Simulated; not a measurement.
**Mo2N: debugging inputs**

The task, for Mo2N: alter the input in ways that users do by mistake, and trace each outcome to its cause.

Method: DFT r2SCAN, scalar-relativistic, plane waves, PAW for the base; runs at other levels say so in their headings and inputs.

2 further runs of the same task are left out: 1 that didn't finish, 1 set aside as unsound or not needed. Runs told in other sessions of the task aren't counted.

## (1) The structure to begin with

It takes space group R-3m (No. 166, trigonal). Conventional cell: a = 2.882 Å, b = 2.882 Å, c = 15.006 Å, α = 90.00°, β = 90.00°, γ = 120.00°. Mo (site symmetry 3m) is surrounded by 3 N at 2.15 Å. N (site symmetry -3m) is surrounded by 6 Mo at 2.15 Å.

As a file:

```
CELL_PARAMETERS angstrom
1.44078 0.83184 5.00210
-1.44078 0.83184 5.00210
0.00000 -1.66367 5.00210
ATOMIC_POSITIONS crystal
Mo 0.24289 0.24289 0.24289
Mo 0.75711 0.75711 0.75711
N 0.00000 0.00000 0.00000
```

The structure comes from the Materials Project (structure only); it is used as listed.

## (2) The base input

input.yaml

```yaml
crystal:
  lattice:
    - [1.4407811828, 0.8318354038, 5.0020960731]
    - [-1.4407811828, 0.8318354038, 5.0020960731]
    - [0.0, -1.6636708075, 5.0020960731]
  atoms:
    - { symbol: Mo, position: [0.24289148, 0.24289148, 0.24289148] }
    - { symbol: Mo, position: [0.75710852, 0.75710852, 0.75710852] }
    - { symbol: "N", position: [0.0, 0.0, 0.0] }
basis:
  ecutwfc: 500
kpoints:
  mp_grid: { grid: [18, 18, 18] }
hamiltonian:
  xc: r2scan
scf:
  occupations: { method: gaussian, width: 0.1 }
output:
  forces: true
  stress: true
  eigenvalues: true
  populations: true
```

It was run beforehand and gave: -3440.3057 eV/atom at zero smearing, pressure -0.94 GPa, largest force 0.013 eV/Å, no gap on the mesh, in 7 SCF cycles and 36 s.

The trials below also drop the population analysis, and some take a cap on SCF cycles, a coarser mesh or a wider smearing so that they end quickly.

## (3) Trial 1: an altered input

input.yaml: that of step 2 with these lines changed.

```diff
@@ -17,2 +17,4 @@
   occupations: { method: gaussian, width: 0.1 }
+  max_iter: 12
+  convergence: { dr2_threshold: "1e-19 eV" }
 output:
@@ -21,2 +23 @@
   eigenvalues: true
-  populations: true
```

The run is started by

```
> dft run input.yaml --threads 1 --pin off --max-ram 2560MiB --backend cpu --events-out ev --progress --plain --runs-dir out
```

Standard output:

```text
Warning: RAYON_NUM_THREADS=1 ignored (pool sized by the plan → 1); use --threads N
basis.fft_grid_basis auto: the FFT boxes are laid along the combinations [[1, 0, -1], [0, 1, -1], [0, 0, 1]] of the cell's own vectors, 2.882, 2.882 and 5.272 Å long. The dense box has 24×24×40 points. Along the cell's own vectors, as sized, it would have 40×40×40, 2.78 times as many. Of the 12 symmetry operations that the crystal satisfies within crystal.symmetry.tolerance (time reversal apart; of a slab, those that keep its plane) the dense box along the cell's own vectors carries 12, and the one as laid loses 8 of those. basis.fft_grid_basis: typed keeps the cell's own vectors: state it where this run's energies or levels are differenced outside the engine with another run's, or held beside a run that keeps those vectors.
Engine: dft, x86_64-unknown-linux-gnu
Pseudopotentials: kind: paw
Pseudopotential: Mo, paw, valence charge 14, recommended cutoff 500 eV (meta_gga), Mo.paw
Pseudopotential: N, paw, valence charge 5, recommended cutoff 500 eV (meta_gga), N.paw
Functional definition: r2SCAN
  parameter k0 = 0.174
  parameter k1 = 0.065
  parameter a1 = 4.9479
  exchange = r2scan_x(k0 = k0, k1 = k1, a1 = a1)
  correlation = r2scan_c
Crystal: 3 atoms, lattice volume = 35.970 Å³
Basis set: ecut = 500 eV, 895 PW (Γ), FFT grids on a1−a3, a2−a3, a3, exchange–correlation on 96×96×160 points (64 copies of the dense FFT grid, shifted against one another)
Bands: 21, of which v1, the nominal top of the filled ones, is band 17 counted from 1 (16 counted from 0)
Symmetry: 12 space group operations
Space group: R-3m (ITA 166), of the structure as read, at distance tolerance 3.3e-5 Å
k-points: 580 of 5832
Non-local potential: Mo, projectors of the file, l = 0: 3, l = 1: 2, l = 2: 2, l = 3: 1
Non-local potential: N, projectors of the file, l = 0: 2, l = 1: 2, l = 2: 1
PAW form: soft (Blöchl's): semilocal exchange-correlation on the pseudo side does not see the compensation charge
PAW frozen core: Mo, regenerated for the run's functional (the file was generated under x = pbe(κ = 0.804, μ = 0.2195149727645171), c = pbe(β = 0.06672455060314922))
PAW frozen core: N, regenerated for the run's functional (the file was generated under x = pbe(κ = 0.804, μ = 0.2195149727645171), c = pbe(β = 0.06672455060314922))
PAW one-centre angular grid: Mo, 590 points (default); XC on 160 Gauss nodes
PAW one-centre angular grid: N, 302 points (default); XC on 160 Gauss nodes
Initial density: superposition of atomic densities (neutral atoms: chi_scale 0, normalization atom), corrected by the library's trained network
Initial wavefunctions: pseudopotential atomic-orbital guess
Functional: x = r2scan, c = r2scan; τ floored in thin density (d = 2e-4 eV/Å³)
SCF iter   1: F=—  HF=-10320.850110 eV  |F-HF|=—  |Δ(HF+E_count)|=         —  Δρ=1.39e-2  dr2=4.74e-2  dr2_τ=1.20e-1  ethr=1.77e-3  ⟨swp⟩=5.3  Hψ=53996  notcnv=0
preconditioner: auto → Kerker (q_TF=auto, 2.689 Å⁻¹)  [metal: Δε(μ)=0.002 eV  Ē_g=7.761 eV  σ=0.100 eV  W_gap=0.01  n_scr=16 (ndim 8)  ℏωp=25.5 eV  f_vac=0.000  D(μ)=1.73/eV (n_scr^D=16)]
SCF iter   2: F=—  HF=-10320.917220 eV  |F-HF|=—  |Δ(HF+E_count)|=   6.71e-2  Δρ=8.49e-3  dr2=1.61e-2  dr2_τ=1.29e-3  ethr=1.44e-4  ⟨swp⟩=2.1  Hψ=23554  notcnv=0  defer=111
SCF iter   3: F=—  HF=-10320.921524 eV  |F-HF|=—  |Δ(HF+E_count)|=   4.30e-3  Δρ=3.30e-3  dr2=5.18e-3  dr2_τ=9.12e-4  ethr=4.87e-5  ⟨swp⟩=2.0  Hψ=17035  notcnv=0  defer=111
SCF iter   4: F=—  HF=-10320.921524 eV  |F-HF|=—  |Δ(HF+E_count)|=   8.14e-8  Δρ=8.62e-4  dr2=5.72e-4  dr2_τ=1.68e-5  ethr=1.57e-5  ⟨swp⟩=2.4  Hψ=15919  notcnv=0  defer=111
SCF iter   5: F=—  HF=-10320.921479 eV  |F-HF|=—  |Δ(HF+E_count)|=   4.47e-5  Δρ=2.77e-4  dr2=2.91e-5  dr2_τ=1.68e-6  ethr=1.73e-6  ⟨swp⟩=2.0  Hψ=16034  notcnv=0  defer=111
SCF iter   6: F=—  HF=-10320.921478 eV  |F-HF|=—  |Δ(HF+E_count)|=   6.16e-7  Δρ=5.43e-5  dr2=1.06e-6  dr2_τ=5.49e-8  ethr=8.82e-8  ⟨swp⟩=2.0  Hψ=17046  notcnv=0  defer=111
SCF iter   7: F=—  HF=-10320.921479 eV  |F-HF|=—  |Δ(HF+E_count)|=   7.51e-7  Δρ=1.13e-5  dr2=3.81e-8  dr2_τ=1.72e-9  ethr=3.22e-9  ⟨swp⟩=2.1  Hψ=17181  notcnv=0  defer=116
SCF iter   8: F=—  HF=-10320.921479 eV  |F-HF|=—  |Δ(HF+E_count)|=   2.23e-8  Δρ=2.08e-6  dr2=1.33e-9  dr2_τ=8.40e-11  ethr=1.16e-10  ⟨swp⟩=2.1  Hψ=17438  notcnv=0  defer=116
SCF iter   9: F=—  HF=-10320.921479 eV  |F-HF|=—  |Δ(HF+E_count)|=  7.02e-10  Δρ=4.27e-7  dr2=6.39e-11  dr2_τ=7.14e-12  ethr=4.03e-12  ⟨swp⟩=2.1  Hψ=17842  notcnv=0  defer=116
SCF iter  10: F=—  HF=-10320.921479 eV  |F-HF|=—  |Δ(HF+E_count)|=  1.46e-11  Δρ=8.21e-8  dr2=1.84e-12  dr2_τ=3.12e-13  ethr=1.00e-12  ⟨swp⟩=2.1  Hψ=36384  notcnv=0
SCF iter  11: F=—  HF=-10320.921479 eV  |F-HF|=—  |Δ(HF+E_count)|=  1.82e-12  Δρ=1.79e-8  dr2=8.56e-14  dr2_τ=4.63e-15  ethr=1.00e-12  ⟨swp⟩=1.0  Hψ=33312  notcnv=0
SCF iter  12: F=—  HF=-10320.921479 eV  |F-HF|=—  |Δ(HF+E_count)|=  1.82e-12  Δρ=4.17e-9  dr2=4.51e-15  dr2_τ=5.37e-16  ethr=1.00e-12  ⟨swp⟩=1.0  Hψ=32287  notcnv=0
Error: did not converge after 12 iterations: dr2 = 4.51e-15 (threshold 1.00e-19), under the density mixer `msr1`, which `scf.mixing.algorithm: auto` chose by the deck's other keys (type `scf.mixing.algorithm: msr1` to keep it); raise `scf.max_iter`, which need not help a stalled SCF, or adjust the mixing (`scf.mixing`) or, under a smearing, its width (`scf.occupations.width`, in either direction: another width is another result); this SCF holds its density and magnetisation to the symmetry operations that it keeps, and cannot end on a state that breaks one of them: if the state sought breaks one, re-run with `crystal.symmetry.detect: false`, without `crystal.symmetry.time_reversal: true`, on a non-collinear deck whose state breaks time reversal, with `crystal.symmetry.time_reversal: false` beside it (there exact exchange or a DFT+U term alone can polarise the run; a magnetic state wants starting moments), where the deck allows it (that run may end on another state, and need not converge either); this run sums exchange and correlation on more points than the dense box has (`basis.xc_grid`), where a deck that converges on the dense box may not converge: try another level (where the key is left out runs that use forces, runs that use the stress, dielectric runs by a finite field, finite-displacement phonons, runs of phonons.displacement_patterns under a GGA or a meta-GGA, phonons by method: dfpt, dielectric runs by the response, runs on support functions, runs on PAW files under a meta-GGA or a hybrid on one, runs at kind: all_electron or under a hybrid on a GGA, runs under a text's formulas of a gradient, and runs on PAW files that evaluate rPW86 or Becke's exchange or LYP's correlation can take a finer level, which can go by the root key accuracy; a number is taken as typed), or, where it is served, `1`, the dense box, on which forces and the stress change with where the atoms sit on the grid; a lower level also moves a field's Born charges, by the response (dielectric, § Limitations, in the input reference) or by a finite field; under a meta-GGA, try another mixer (`scf.mixing.algorithm: anderson` or `broyden`); mind that the stability of the state on which such a run converges can go unchecked at the default of `scf.lower_state_search`; see `basis.xc_grid`, Limitations — the other mixer that `auto` picks from is left to try (`scf.mixing.algorithm: broyden`); it can need more iterations, either can converge an SCF that the other leaves open, and the two can end on different states; the input reference at `scf.mixing.algorithm` says more, and from which start to try it
```

Wall time 34 s (1 thread of Intel Xeon Platinum 8488C (Sapphire Rapids), shared host); peak memory 0.74 GiB.

**Diagnosis.** The run ended without meeting its threshold. The fault is an SCF threshold too tight for the iterations allowed. The residual can't fall so far within the iterations allowed. The cure is the default threshold.

## (4) Trial 2: an altered input

input.yaml

```yaml
crystal:
  lattice:
    - [2.7226829262, 1.5719417204, 9.4525953945]
    - [-2.7226829262, 1.5719417204, 9.4525953945]
    - [0.0, -3.1438834407, 9.4525953946]
  atoms:
    - { symbol: Mo, position: [0.24289148, 0.24289148, 0.24289148] }
    - { symbol: Mo, position: [0.75710852, 0.75710852, 0.75710852] }
    - { symbol: "N", position: [0.0, 0.0, 0.0] }
basis:
  ecutwfc: 500
kpoints:
  mp_grid: { grid: [6, 6, 6] }
hamiltonian:
  xc: r2scan
scf:
  occupations: { method: gaussian, width: 0.1 }
  max_iter: 83
output:
  forces: true
  stress: true
  eigenvalues: true
```

The run is started by

```
> dft run input.yaml --threads 1 --pin off --max-ram 2560MiB --backend cpu --events-out ev --progress --plain --runs-dir out
```

Standard output, shortened:

```text
Warning: RAYON_NUM_THREADS=1 ignored (pool sized by the plan → 1); use --threads N
[...]
band count auto-derived: 24, from the close of a first SCF at 21 (N_el = 33.0; filled up to band 17; 21 by the electrons, moments and atoms)
[...]
Pseudopotentials: kind: paw
Pseudopotential: Mo, paw, valence charge 14, recommended cutoff 500 eV (meta_gga), Mo.paw
Pseudopotential: N, paw, valence charge 5, recommended cutoff 500 eV (meta_gga), N.paw
Functional definition: r2SCAN
[...]
Crystal: 3 atoms, lattice volume = 242.737 Å³
Basis set: ecut = 500 eV, 6107 PW (Γ), FFT grids on a1−a3, a2−a3, a3, exchange–correlation on 160×160×300 points (64 copies of the dense FFT grid, shifted against one another)
Bands: 21, of which v1, the nominal top of the filled ones, is band 17 counted from 1 (16 counted from 0)
Symmetry: 12 space group operations
[...]
  atom   3  N     -0.00000000    -0.00000000    -0.00000000
[...]
--- Band table (eV; the first three rows and the last of 32) ---
[... band rows left out ...]
[...]
SCF iter   2: F=-10293.426499 eV  HF=-10293.426499 eV  |F-HF|=6.22e-8  |Δ(HF+E_count)|=   1.45e-7  Δρ=4.46e-6  dr2=7.36e-8  dr2_τ=1.20e-8  ethr=1.40e-10  ⟨swp⟩=5.7  Hψ=3134  notcnv=0
[...]
SCF converged after 53 iterations (51 of them on 21 bands)
Free energy (F): -10293.426499 eV
[...]
E sigma→0 (E₀):  -10293.387686 eV
Entropy (-TS):   -0.077625 eV (-25.875 meV/atom)
Fermi energy:    -0.614253 eV
[...]
--- Forces (eV/Å), atoms counted from 1 ---
  atom   1  Mo     0.00000000     0.00000000     0.79639491
  atom   2  Mo     0.00000000    -0.00000000    -0.79639491
  atom   3  N      0.00000000     0.00000000     0.00000000
[...]
--- Stress (GPa, compression-positive) ---
       -3.911474       0.000000       0.000000
        0.000000      -3.911474      -0.000000
        0.000000      -0.000000      -5.437762
  P = ⅓ Tr σ = -4.4202 GPa (-44.202 kbar)
--- Band table (eV; the first three rows and the last of 32) ---
[...]
```

It took 3.2 min on 1 thread of Intel Xeon Platinum 8488C (Sapphire Rapids), shared host; peak memory 1.1 GiB.

Cause: The run finishes without an error. The fault is lattice vectors in bohr read as angstrom. Every length is 1.89 times too long, so the atoms are nearly free. It gives an energy at zero smearing 9.18 eV per atom above the sound run's, a pressure of -4.4 GPa against -0.9 and a largest force of 0.80 eV/Å against 0.01. Remedy: the vectors in angstrom.

## (5) Trial 3: the input is changed

input.yaml: that of step 2 with these lines changed.

```diff
@@ -15,2 +15,3 @@
   xc: r2scan
+  hubbard: { sites: [{ species: "N", l: f, u_eff: 4.0 }] }
 scf:
@@ -21,2 +22 @@
   eigenvalues: true
-  populations: true
```

The run is started by

```
> dft run input.yaml --threads 1 --pin off --max-ram 2560MiB --backend cpu --events-out ev --progress --plain --runs-dir out
```

Standard output:

```text
Error: inconsistent input (hamiltonian.hubbard.sites[].l, hamiltonian.hubbard.sites[].shell): the file of N doesn't list 4f, and it can't be added: PBE doesn't bind the shell 4f of the free atom, whose level lies at +1.14 eV. Type an atom or ion with it (hamiltonian.pseudopotentials.projection_atoms), take another file or name another shell
```

Run time: 0.18 s. Hardware: 1 thread of Intel Xeon Platinum 8488C (Sapphire Rapids), shared host; peak memory 0.1 GiB.

What went wrong: The program refused the input before any cycle. The fault is a Hubbard U on a shell that the atom lacks. The term needs an orbital to project on. The cure is the entry removed.

## (6) Trial 4

input.yaml

```yaml
crystal:
  lattice:
    - [1.4407811828, 0.8318354038, 5.0020960731]
    - [-1.4407811828, 0.8318354038, 5.0020960731]
    - [0.0, -1.6636708075, 5.0020960731]
  atoms:
    - { symbol: Mo, position: [0.0, 0.0, 3.6449] }
    - { symbol: Mo, position: [0.0, 0.0, 11.3614] }
    - { symbol: "N", position: [0.0, 0.0, 0.0] }
basis:
  ecutwfc: 500
kpoints:
  mp_grid: { grid: [12, 12, 12] }
hamiltonian:
  xc: r2scan
scf:
  occupations: { method: gaussian, width: 0.1 }
  max_iter: 53
output:
  forces: true
  stress: true
  eigenvalues: true
```

The run is started by

```
> dft run input.yaml --threads 1 --pin off --max-ram 2560MiB --backend cpu --events-out ev --progress --plain --runs-dir out
```

Standard output, shortened:

```text
Warning: RAYON_NUM_THREADS=1 ignored (pool sized by the plan → 1); use --threads N
[...]
Pseudopotentials: kind: paw
Pseudopotential: Mo, paw, valence charge 14, recommended cutoff 500 eV (meta_gga), Mo.paw
Pseudopotential: N, paw, valence charge 5, recommended cutoff 500 eV (meta_gga), N.paw
Functional definition: r2SCAN
[...]
Crystal: 3 atoms, lattice volume = 35.970 Å³
Basis set: ecut = 500 eV, 895 PW (Γ), FFT grids on a1−a3, a2−a3, a3, exchange–correlation on 96×96×160 points (64 copies of the dense FFT grid, shifted against one another)
Bands: 21, of which v1, the nominal top of the filled ones, is band 17 counted from 1 (16 counted from 0)
Symmetry: 2 space group operations
Space group: Cm (ITA 8), of the structure as read, at distance tolerance 3.3e-5 Å
k-points: 476 of 1728 (time reversal used)
[...]
SCF iter   1: F=—  HF=-10309.976351 eV  |F-HF|=—  |Δ(HF+E_count)|=         —  Δρ=4.98e-1  dr2=7.74e1  dr2_τ=3.13e0  ethr=1.77e-3  ⟨swp⟩=7.1  Hψ=57190  notcnv=0
[...]
SCF iter  11: F=-10297.689911 eV  HF=-10297.689911 eV  |F-HF|=1.38e-8  |Δ(HF+E_count)|=   4.96e-8  Δρ=5.57e-6  dr2=2.52e-8  dr2_τ=1.07e-9  ethr=3.03e-10  ⟨swp⟩=6.8  Hψ=43924  notcnv=0
[...]
SCF converged after 11 iterations
Free energy (F): -10297.689911 eV
[...]
E sigma→0 (E₀):  -10297.685209 eV
Entropy (-TS):   -0.009404 eV (-3.135 meV/atom)
Fermi energy:    19.830017 eV
[...]
--- Forces (eV/Å), atoms counted from 1 ---
  atom   1  Mo    -0.00000000   -28.36156236    87.03009546
  atom   2  Mo     0.00000000    28.69579413   -87.82687966
  atom   3  N     -0.00000000    -0.33423134     0.79679678
[...]
--- Stress (GPa, compression-positive) ---
       47.272290       0.000000      -0.000000
        0.000000     123.544671    -228.515603
       -0.000000    -228.515608     639.308963
  P = ⅓ Tr σ = 270.0420 GPa (2700.420 kbar)
--- Band table (eV; the first three rows and the last of 476) ---
[... band rows left out ...]
[...]
```

It took 59 s on 1 thread of Intel Xeon Platinum 8488C (Sapphire Rapids), shared host; peak memory 0.81 GiB.

What went wrong: The run ends without an error, yet its numbers are not those of the crystal and state that were meant. The fault is Cartesian positions typed as fractional ones. The positions, taken modulo the cell, no longer form the crystal. It gives an energy at zero smearing 7.74 eV per atom above the sound run's, a pressure of 270.0 GPa against -0.9 and a largest force of 92.40 eV/Å against 0.01. Remedy: fractional positions.

## (7) Results

| quantity | value |
| --- | --- |
| trial 1 | an SCF threshold too tight for the iterations allowed: not converged |
| trial 2 | lattice vectors in bohr read as angstrom: converged, wrong result |
| trial 3 | a Hubbard U on a shell that the atom lacks: refused |
| trial 4 | Cartesian positions typed as fractional ones: converged, wrong result |

What this shows: Of the 4 altered inputs in this session: 1 refused, 1 not converged or ended by an error and 2 finished with a wrong result. Those that finish are the dangerous kind: their numbers look like results, and only the log's warnings or a comparison with a sound run give them away. Spin polarisation is off in the runs that give these values; a magnetic solution could lie lower. Where forces pass 15 eV/Å atoms stand far too close, the PAW spheres overlap strongly and those numbers are rough.
